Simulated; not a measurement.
## Pressure against volume: LaAs

Space group Fm-3m (No. 225). a = 6.198 Å, b = 6.198 Å, c = 6.198 Å, α = 90.00°, β = 90.00°, γ = 90.00°
```tsv
atom	site	symmetry	x	y	z
La	4a	m-3m	0.0000	0.0000	0.0000
As	4b	m-3m	0.5000	0.0000	0.0000
```

The runs use the primitive cell with vectors (0.000, 3.099, 3.099), (3.099, 0.000, 3.099), (3.099, 3.099, 0.000) Å, to which the k mesh refers.

Structure from Materials Project entry mp-708 (possibly hypothetical), not relaxed further.

No spin–orbit coupling, which matters for the heavy atoms here.

All numbers are computed: DFT, PBEsol, all-electron LAPW, scalar-relativistic; DFT, PBEsol, PAW with the program's default frozen-core files, scalar-relativistic.

For LAPW: a Γ-centred 10×10×10 k mesh, Fermi–Dirac smearing of 0.05 eV, basis error target 1 meV/atom, no spin polarisation. PAW takes a cutoff of 420 eV at this cell (files made with PBE, cores remade for this functional). The runs share mesh, smearing and spin set-up. Plane-wave (PAW) pressures include the program's estimate of the Pulay term.

The cell above is scaled evenly, with fractional coordinates and shape held.

```csv
V/V(cell),V (Å³/atom),"P, LAPW (GPa)","P, PAW (GPa)","free energy over the lowest listed, PAW (meV/atom)"
0.9600,28.574,-0.12,-0.15,0.0
0.9800,29.169,-1.52,-1.54,3.2
1.0000,29.765,-2.77,-2.79,11.3
1.0200,30.360,-3.89,-3.92,23.8
1.0400,30.955,-4.90,-4.92,40.2
```

Timing: 10 timed runs behind this (inputs of 2 atoms) took 3.9 to 12 s of wall time each (median 8.8 s), on one thread (processor not recorded). The program was a development build.
